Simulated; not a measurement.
Wanted: the native input for a run.

* Task: relaxation of cell and atoms
* Functional: r2SCAN
* Dispersion: rVV10
* Potentials or basis: built-in PAW
* Cutoff: 500 eV (not typed: the program's choice for these potentials)
* k mesh: 5 × 5 × 5
* Occupations: fermi-dirac, width 0.05 eV
* Spin: no spin polarisation

SiO2:

```xyz
9
Lattice="3.9756 2.2953 2.6165 -3.9756 2.2953 2.6165 0.0000 -4.5906 2.6165" Properties=species:S:1:pos:R:3 pbc="T T T"
Si   -0.8574   -1.4851    3.9248
Si   -0.8574    1.4851    3.9248
Si    1.7148    0.0000    3.9248
O    -1.3237    2.2953    2.6165
O     2.6496   -0.0013    2.6165
O    -1.3259   -2.2940    2.6165
O     0.7574    1.3118    3.9248
O     0.7574   -1.3118    3.9248
O    -1.5148    0.0000    3.9248
```

The cell comes from a database or a generator and needn't be the stable form of this composition.

One way to write it, as run:

input.yaml

```yaml
crystal:
  lattice:
    - [3.9755720963, 2.29529762, 2.6165425814]
    - [-3.9755720963, 2.29529762, 2.6165425814]
    - [0.0, -4.59059524, 2.6165425814]
  atoms:
    - { symbol: Si, position: [0.28432908, 0.5, 0.71567092] }
    - { symbol: Si, position: [0.5, 0.71567092, 0.28432908] }
    - { symbol: Si, position: [0.71567092, 0.28432908, 0.5] }
    - { symbol: O, position: [0.333518335, 0.666481665, 0.0] }
    - { symbol: O, position: [0.666481665, 0.0, 0.333518335] }
    - { symbol: O, position: [0.0, 0.333518335, 0.666481665] }
    - { symbol: O, position: [0.69051177, 0.5, 0.30948823] }
    - { symbol: O, position: [0.5, 0.30948823, 0.69051177] }
    - { symbol: O, position: [0.30948823, 0.69051177, 0.5] }
hamiltonian:
  xc: r2scan
  pseudopotentials: { kind: paw }
  dispersion: rvv10
kpoints:
  mp_grid: { grid: [5, 5, 5] }
scf:
  occupations: { method: fermi_dirac, width: 0.05 }
output:
  forces: true
  stress: true
  eigenvalues: true
relax:
  f_tol: 0.01
  max_steps: 40
  cell: { stress_tol: 0.05 }
```

Potentials or basis: built-in PAW.

Command:

```bash
$ dft run input.yaml --threads 4 --pin off --max-ram 11264MiB --backend cpu --events-out ev --progress --plain --runs-dir out
```

It gave:

```json
{
  "Relaxed volume": "15.78 Å³/atom",
  "Relaxed cell": "a = 5.266 Å, b = 5.266 Å, c = 5.266 Å, α = 97.42°, β = 97.42°, γ = 97.42°",
  "Space group after relaxing (to 0.05 Å)": "R32 (No. 155)",
  "Energy gained by relaxing": "0.2 meV/atom",
  "Ionic steps": "5",
  "Pressure after relaxing": "0.0 GPa",
  "Largest force after relaxing": "0.004 eV/Å",
  "Band gap on the k mesh": "6.21 eV, direct"
}
```

Caveat: odd divisions of the mesh miss points on the zone boundary, where band edges often lie, so the gap on the mesh can be too wide; the plane-wave basis is chosen anew once the cell has moved, so the energies of steps on either side of that aren't comparable; the PAW data sets come from PBE, with cores solved anew for the run's functional, which leaves a small shift of forces and pressure.

Wall time 25 s on 4 threads of Intel(R) Xeon(R) Platinum 8488C (Sapphire Rapids) (shared host), peak memory 0.88 GiB.
